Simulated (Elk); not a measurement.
**Band structure of P**

```
P
1.0
    -1.69151    2.51517    1.85894
     1.69151   -2.51517    1.85894
     1.69151    2.51517   -1.85894
P
2
Direct
  0.80331 0.05331 0.75000
  0.19669 0.94669 0.25000
```

Atoms are numbered in the order listed.

The cell is the one relaxed in the Materials Project (mp-7245), not relaxed further here; entries there can be hypothetical.

Computed with DFT, PBE, all-electron APW+lo, Dirac cores, scalar-relativistic bands (Elk 11.2.3 with local patches).

Sampling and basis: a Γ-centred 11×11×11 k mesh, Fermi–Dirac smearing of 0.0816 eV, R·Kmax = 8 on the mean sphere radius, lmax = 10, no spin polarisation; Elk's stock basis has no local orbital for empty d or f shells, so empty levels can lie too high; no run of a second program bears this one out, and levels, gaps and moments can depend on Elk's basis and start.

Points in fractions of the reciprocal vectors of this cell: Γ (0, 0, 0), X (0.5, -0.5, 0.5), F0 (0.363, -0.363, 0.637), Σ0 (-0.363, 0.363, 0.363), Λ0 (0.387, 0.387, -0.387), G0 (0.613, -0.387, 0.387). The path joins them by straight lines in the order Γ–X–F0–Σ0–Γ–Λ0–G0–X–Γ; legs that retrace an earlier one aren't tabulated. Energies are in eV from the Fermi level.

(1) Is there a gap?

(2) List the levels between -8 and 6 eV at the symmetry points.

Results:

(1) none: bands cross the Fermi level, a metal.

(2) 
Γ: -3.17, -3.11, -2.93, -2.25, 1.43, 2.38, 4.12, 5.38
X: -7.92, -5.32, -5.18, 0.12
F0: -7.69, -4.62, -4.50, 3.62, 4.33, 4.81
Σ0: -7.69, -4.62, -4.50, 3.62, 4.33, 4.81
Λ0: -4.77, -3.50, 1.51, 4.14
G0: -4.77, -3.50, 1.51, 4.14

The Elk run behind this (2 atoms in its input) took 2.8 min of wall time on one thread (processor not recorded).
